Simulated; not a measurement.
## How much do the gradients of BaReH9 depend on the method?

Cell: a computed structure from the Materials Project (it need not be an observed phase).

Space group P6_3/mmc (No. 194); a = 5.2252, c = 9.6905 Å, γ = 120.00°.

```
site  Wyckoff  site symmetry       x       y       z
  Ba       2a           -3m.  0.0000  0.0000  0.5000
  Re       2c           -6m2  0.6667  0.3333  0.7500
  H5      12k            .m.  0.5332  0.0664  0.8736
  H9       6h            mm2  0.2994  0.1497  0.7500
```

One atom of each set is listed.

First run. Method: Kohn–Sham DFT, PBE, plane waves and PAW, scalar-relativistic, 420 eV cutoff, Γ-centred 6×6×3 k-points, Fermi–Dirac smearing 0.02 eV.

```csv
site,V_zz (10²¹ V/m²),η
Ba,-2.83,0.00
Re,3.80,0.00
H5,1.19,0.16
H9,1.39,0.21
```

Second run. The same atoms and settings, except that spin–orbit coupling is included (fully relativistic PAW files).

Question: Given the first result, estimate the second.

Answer: 

| site | V_zz | η | change of V_zz |
| --- | --- | --- | --- |
| Ba | -2.83 | 0.00 | 0.00 |
| Re | 3.83 | 0.00 | +0.03 |
| H5 | 1.18 | 0.16 | -0.01 |
| H9 | 1.39 | 0.21 | 0.00 |

No V_zz moves by more than 0.03. In per cent, |V_zz| changes by 0 on Ba, +1 on Re, 0 on H (all sites that start above 0.5).

Of two timed runs behind this (inputs of 22 atoms), the shorter needed 21 s of wall time and the longer 1.8 min, on one thread of Intel Xeon Platinum 8259CL (Skylake/Cascade Lake). Launch command: `dft run input.yaml --threads 1 --pin off --max-ram 2560MiB --backend cpu --events-out ev --progress --plain --runs-dir out`. The hosts were shared, so the times are rough. The program was a development build.
